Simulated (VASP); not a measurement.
Crystal: Co3W.

```
Co W
1.0
     5.12000    0.00000    0.00000
    -2.56000    4.43405    0.00000
     0.00000    0.00000    4.12000
Co W
6 2
Direct
  0.83300 0.66600 0.25000
  0.16700 0.83300 0.75000
  0.33400 0.16700 0.25000
  0.16700 0.33400 0.75000
  0.83300 0.16700 0.25000
  0.66600 0.83300 0.75000
  0.33333 0.66667 0.25000
  0.66667 0.33333 0.75000
```

Base run:

| Property | Result |
| --- | --- |
| Program | VASP 6.6.1 |
| Functional | PBE |
| Potentials or basis | VASP PAW PBE potentials, release 64 (Co, W_sv) |
| Cutoff | 520 eV |
| k mesh | 5 × 5 × 5 |
| Occupations | fermi-dirac, width 0.1 eV |
| Spin | collinear spin, typed start |
| Starting moments | [0.0, 0.0, 0.0, 0.0, 0.0, 0.0, 0.0, 1.0] μB |

Its results: band gap on the k mesh none (metal or under the smearing width); pressure -2.4 GPa; net moment 0.00 μB per cell; largest force 0.778 eV/Å.

**Question.** The run is repeated on the same cell with these changes: moments at the start from [0.0, 0.0, 0.0, 0.0, 0.0, 0.0, 0.0, 1.0] to [3.0, 3.0, 3.0, 3.0, 3.0, 3.0, 1.0, 1.0]. What comes out?

**Answer.** Band gap on the k mesh none (metal or under the smearing width); pressure -2.1 GPa; net moment 1.35 μB per cell; site moments Co +0.28; W -0.12 μB; largest force 0.759 eV/Å.

Time and hardware: of two timed runs behind this (PBE single point; inputs of 8 atoms), the shorter needed 1.9 min of wall time and the longer 2.3 min, on one MPI rank of Intel Xeon 6975P-C (Granite Rapids). Launch command: `mpirun -np 1 vasp_std > vasp.out`. The hosts were shared with other jobs.
